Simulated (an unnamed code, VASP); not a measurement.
## SnS in VASP and in the unnamed code

File INCAR:

```
SYSTEM = SnS
  PREC = Accurate
  ENCUT = 520
  EDIFF = 1E-7
  ISMEAR = -1
  SIGMA = 0.05
  LREAL = .False.
  LASPH = .True.
  NELM = 100
  ALGO = Normal
  ISIF = 2
  LWAVE = .False.
  LCHARG = .False.
  GGA = PS
  NBANDS = 17
```

Contents of KPOINTS:

```
Automatic mesh
0
Gamma
  8 8 8
  0 0 0
```

POSCAR

```
SnS
1.0
    0.0000000000      2.9192058577      2.9192058577
    2.9192058577      0.0000000000      2.9192058577
    2.9192058577      2.9192058577      0.0000000000
Sn S
1 1
Direct
    0.5000000000      0.5000000000      0.5000000000
    0.0000000000      0.0000000000      0.0000000000
```

input.yaml

```yaml
crystal:
  lattice:
    - [0.0, 2.9192058577, 2.9192058577]
    - [2.9192058577, 0.0, 2.9192058577]
    - [2.9192058577, 2.9192058577, 0.0]
  atoms:
    - { symbol: Sn, position: [0.5, 0.5, 0.5] }
    - { symbol: S, position: [0.0, 0.0, 0.0] }
hamiltonian:
  xc: pbesol
  pseudopotentials: { kind: paw }
kpoints:
  mp_grid: { grid: [8, 8, 8] }
scf:
  occupations: { method: fermi_dirac, width: 0.05 }
output:
  forces: true
  stress: true
  eigenvalues: true
  write_density: true
  write_potential: true
  elf: true
  volumetric_format: npy
```

Change from the starting cell: volume scaled by 1.02.

Alike in both runs: task single point; functional PBEsol; k mesh 8 × 8 × 8; occupations fermi-dirac, width 0.05 eV; no spin polarisation.

|  | VASP | unnamed code |
| --- | --- | --- |
| version | VASP 6.6.1 | unnamed code |
| potentials or method | VASP PAW PBE potentials, release 64 (Sn_d, S) | unnamed-code PAW |
| plane-wave cutoff (eV) | 520 | 420 |
| valence electrons in the cell | 20 | 20 |

|  | VASP | unnamed code | unnamed code less VASP |
| --- | --- | --- | --- |
| gap on the k mesh at the Fermi level (eV) | 0.62 | 0.62 | +0.001 |
| least direct gap on the mesh (eV) | 0.62 | 0.62 | +0.001 |
| pressure (GPa) | -2.8 | -2.8 | +0.01 |

The functional is the same, so the differences come from potentials, cutoffs and numerics.

Caveats: spin-orbit coupling is left out, which moves the levels of the heavy elements; the PAW data sets were made with another functional, which shifts forces and pressure a little (VASP); the PAW data sets come from PBE, with cores solved anew for the run's functional, which leaves a small shift of forces and pressure (unnamed code). A k mesh can miss the band edges.

Time and hardware:

|  | VASP | unnamed code |
| --- | --- | --- |
| wall time | not given | 2 s |
| run on | 1 core | 1 thread |
| processor | Intel Xeon Platinum 8488C (Sapphire Rapids) | Intel Xeon at 2.3 GHz |
| launch command | `mpirun -np 1 vasp_std > vasp.out` | `dft run input.yaml --threads 1 --pin off --max-ram 3584MiB --backend cpu --events-out ev --progress --plain --runs-dir out` |

Each time is that of a single run on a shared host, so it is rough. A run may also have computed things that aren't shown. The unnamed code was a development build.
